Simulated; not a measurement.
Input and command of a calculation (plane waves; scalar-relativistic PAW potentials unless the input names others):

```yaml
crystal:
  lattice:
    - [20.8, 0.0, 0.0]
    - [0.0, 21.1, 0.0]
    - [0.0, 0.0, 3.1155129238]
  atoms:
    - { symbol: Sc, position: [0.1894388304, 0.3810701517, 0.5] }
    - { symbol: Sc, position: [0.1898866663, 0.5342493967, 0.5] }
    - { symbol: Sc, position: [0.3721294189, 0.2424969337, 0.5] }
    - { symbol: Sc, position: [0.3759445427, 0.3889236066, 0.5] }
    - { symbol: Sc, position: [0.3675637486, 0.5366882698, 0.5] }
    - { symbol: Sc, position: [0.3659243884, 0.6855044903, 0.5] }
    - { symbol: Sc, position: [0.5207465778, 0.209067205, 0.5] }
    - { symbol: Sc, position: [0.5593892813, 0.3960166623, 0.5] }
    - { symbol: Sc, position: [0.5607503592, 0.5404353478, 0.5] }
    - { symbol: Sc, position: [0.5541650823, 0.6828609773, 0.5] }
    - { symbol: Sc, position: [0.702156315, 0.355248852, 0.5] }
    - { symbol: Sc, position: [0.7647256462, 0.5432724078, 0.5] }
    - { symbol: Sc, position: [0.6967121273, 0.7302655632, 0.5] }
    - { symbol: Al, position: [0.2784830704, 0.3130637262, 0.0] }
    - { symbol: Al, position: [0.2764752909, 0.4567071312, 0.0] }
    - { symbol: Al, position: [0.2689819923, 0.6130989199, 0.0] }
    - { symbol: Al, position: [0.4705801357, 0.3145194971, 0.0] }
    - { symbol: Al, position: [0.4653732888, 0.4691027323, 0.0] }
    - { symbol: Al, position: [0.4610466926, 0.6099503248, 0.0] }
    - { symbol: Al, position: [0.4604888334, 0.7526308498, 0.0] }
    - { symbol: Al, position: [0.6039446772, 0.2839377409, 0.0] }
    - { symbol: Al, position: [0.6634357032, 0.471535816, 0.0] }
    - { symbol: Al, position: [0.6611272503, 0.6113330364, 0.0] }
    - { symbol: Al, position: [0.5935050084, 0.7901613436, 0.0] }
    - { symbol: Al, position: [0.7900958341, 0.4296658395, 0.0] }
    - { symbol: Al, position: [0.7869292382, 0.6581931781, 0.0] }
basis:
  ecutwfc: 420
kpoints:
  mp_grid: { grid: [1, 1, 16] }
hamiltonian:
  xc: pbe
scf:
  occupations: { method: gaussian, width: 0.05 }
  max_iter: 75
output:
  forces: true
  eigenvalues: true
  stress: true
total_charge: 4
```

```bash
dft run input.yaml --threads 4 --pin off --max-ram 11264MiB --backend cpu --events-out ev --progress --plain --runs-dir out
```

Abridged log:
```
Basis set: ecut = 420 eV, 26713 PW (Γ), exchange–correlation on 288×288×48 points (8 copies of the dense FFT grid, shifted against one another)
Bands: 115, of which v1, the nominal top of the filled ones, is band 89 counted from 1 (88 counted from 0)
Symmetry: 2 space group operations
k-points: 9 of 16
SCF iter   1: F=—  HF=-34900.816486 eV  |F-HF|=—  |Δ(HF+E_count)|=         —  Δρ=1.70e-1  dr2=3.57e3  ethr=1.77e-3  ⟨swp⟩=12.9  Hψ=6754  notcnv=0  defer=50
SCF iter   2: F=—  HF=-36241.321699 eV  |F-HF|=—  |Δ(HF+E_count)|=    1.34e3  Δρ=2.68e-1  dr2=1.86e4  ethr=1.77e-3  ⟨swp⟩=34.9  Hψ=26530  notcnv=0  defer=197  recentre
SCF iter   3: F=—  HF=-34860.619395 eV  |F-HF|=—  |Δ(HF+E_count)|=    1.38e3  Δρ=1.37e-1  dr2=2.51e3  ethr=1.77e-3  ⟨swp⟩=24.9  Hψ=15995  notcnv=0  defer=176
SCF iter   4: F=—  HF=-34809.174418 eV  |F-HF|=—  |Δ(HF+E_count)|=    5.14e1  Δρ=7.81e-2  dr2=6.85e2  ethr=1.77e-3  ⟨swp⟩=24.6  Hψ=10227  notcnv=0  defer=156
SCF iter   5: F=—  HF=-34774.988214 eV  |F-HF|=—  |Δ(HF+E_count)|=    3.42e1  Δρ=5.24e-2  dr2=2.46e2  ethr=1.77e-3  ⟨swp⟩=15.7  Hψ=6132  notcnv=0  defer=187
SCF iter   6: F=—  HF=-34755.732123 eV  |F-HF|=—  |Δ(HF+E_count)|=    1.93e1  Δρ=2.67e-2  dr2=5.18e1  ethr=1.77e-3  ⟨swp⟩=14.3  Hψ=4421  notcnv=0  defer=168
SCF iter   7: F=—  HF=-34752.402596 eV  |F-HF|=—  |Δ(HF+E_count)|=    3.33e0  Δρ=1.47e-2  dr2=1.88e1  ethr=1.77e-3  ⟨swp⟩=10.8  Hψ=3447  notcnv=0  defer=162
SCF iter   8: F=—  HF=-34751.455714 eV  |F-HF|=—  |Δ(HF+E_count)|=   9.47e-1  Δρ=8.72e-3  dr2=4.78e0  ethr=1.77e-3  ⟨swp⟩=9.6  Hψ=2349  notcnv=0  defer=169
   ...
SCF iter  12: F=—  HF=-34751.167670 eV  |F-HF|=—  |Δ(HF+E_count)|=   1.52e-3  Δρ=4.35e-4  dr2=7.43e-3  ethr=2.48e-5  ⟨swp⟩=5.4  Hψ=1752  notcnv=0  defer=151
SCF iter  13: F=—  HF=-34751.169006 eV  |F-HF|=—  |Δ(HF+E_count)|=   1.34e-3  Δρ=2.40e-4  dr2=2.37e-3  ethr=4.18e-6  ⟨swp⟩=3.9  Hψ=1425  notcnv=0  defer=143
SCF iter  14: F=—  HF=-34751.169132 eV  |F-HF|=—  |Δ(HF+E_count)|=   1.26e-4  Δρ=1.01e-4  dr2=4.44e-4  ethr=1.33e-6  ⟨swp⟩=2.9  Hψ=1267  notcnv=0  defer=143
SCF iter  15: F=—  HF=-34751.169222 eV  |F-HF|=—  |Δ(HF+E_count)|=   8.98e-5  Δρ=3.97e-5  dr2=5.71e-5  ethr=2.50e-7  ⟨swp⟩=3.7  Hψ=1393  notcnv=0  defer=143
SCF iter  16: F=—  HF=-34751.169478 eV  |F-HF|=—  |Δ(HF+E_count)|=   2.56e-4  Δρ=1.65e-5  dr2=1.10e-5  ethr=3.21e-8  ⟨swp⟩=3.8  Hψ=1712  notcnv=0  defer=142
SCF iter  17: F=—  HF=-34751.169483 eV  |F-HF|=—  |Δ(HF+E_count)|=   5.34e-6  Δρ=6.97e-6  dr2=1.85e-6  ethr=6.18e-9  ⟨swp⟩=3.2  Hψ=1301  notcnv=0  defer=140
SCF iter  18: F=—  HF=-34751.169485 eV  |F-HF|=—  |Δ(HF+E_count)|=   1.66e-6  Δρ=2.84e-6  dr2=2.39e-7  ethr=1.04e-9  ⟨swp⟩=3.8  Hψ=1483  notcnv=0  defer=140
SCF iter  19: F=-34751.169485 eV  HF=-34751.169485 eV  |F-HF|=8.62e-8  |Δ(HF+E_count)|=   5.05e-7  Δρ=1.36e-6  dr2=5.77e-8  ethr=5.62e-11  ⟨swp⟩=40.6  Hψ=10928  notcnv=0
SCF 1 converged in 19 iterations: F = -34751.169485 eV  dr2 = 5.77e-8
SCF converged after 19 iterations
Free energy (F): -34751.169485 eV
Harris-Foulkes:  -34751.169485 eV  (|F-HF|=8.62e-8)
Internal energy: -34751.136794 eV  (E = F + TS)
E sigma→0 (E₀):  -34751.153140 eV
Entropy (-TS):   -0.032692 eV (-1.257 meV/atom)
Fermi energy:    -1.583464 eV
--- Forces (eV/Å), atoms counted from 1 ---
  atom   1  Sc    -0.38126995    -0.53324926     0.00000000
  atom   2  Sc    -0.29747521     0.45436047     0.00000000
  atom   3  Sc    -0.54374912    -0.33366187     0.00000000
  atom   4  Sc     0.08640148     0.12316699     0.00000000
  atom   5  Sc    -0.07922497    -0.11592567     0.00000000
  atom   6  Sc    -0.39106665     0.35303854     0.00000000
  atom   7  Sc     0.48402660    -0.38180980     0.00000000
  atom   8  Sc    -0.13199050    -0.05896092     0.00000000
  atom   9  Sc     0.05630988    -0.09411863     0.00000000
  atom  10  Sc     0.04459030     0.22954661     0.00000000
  atom  11  Sc     0.42766382    -0.40452536     0.00000000
  atom  12  Sc     0.12286362     0.07807077     0.00000000
  atom  13  Sc     0.56543133     0.42567043     0.00000000
  atom  14  Al     0.10693392     0.02669108     0.00000000
  atom  15  Al     0.00241509    -0.00620701     0.00000000
  atom  16  Al    -0.07199592    -0.04176444     0.00000000
  atom  17  Al    -0.05176867    -0.07678847     0.00000000
  atom  18  Al    -0.03217061    -0.00920194     0.00000000
  atom  19  Al     0.00151230     0.01547731     0.00000000
  atom  20  Al     0.16516396     0.20614084     0.00000000
  atom  21  Al    -0.14231721    -0.01049193     0.00000000
  atom  22  Al    -0.04213272     0.07953528     0.00000000
  atom  23  Al    -0.03963956     0.01411153     0.00000000
  atom  24  Al    -0.29434323     0.09550830     0.00000000
  atom  25  Al     0.18634860    -0.00318638     0.00000000
  atom  26  Al     0.24946824    -0.03140084     0.00000000
--- Stress (GPa, compression-positive) ---
        0.993339      -0.036870       0.000000
       -0.036871       0.583135       0.000000
        0.000000       0.000000       1.295848
  P = ⅓ Tr σ = 0.9574 GPa (9.574 kbar)
```

Find the fault.

The fault is a charge that the system can't hold (total_charge: not typed → 4, the first being the value of the sound run). Setting it back cures it. The run converged all the same, with a total energy on another zero, pressure 0.96 GPa (with the neutralising background of the charged cell) (averaged over a cell that holds vacuum), largest force 0.708 eV/Å, no gap on the mesh, so convergence alone doesn't show that an input is right. A reference run on usual settings, whose relaxation ended at this geometry, converged, and the end of its own relaxation has pressure -0.01 GPa (averaged over a cell that holds vacuum), largest force 0.019 eV/Å, no gap on the mesh.

It took 59 s on 4 threads of AMD EPYC 9R45 96-Core Processor (Zen 5), with other jobs on the host, peak memory 3.5 GiB.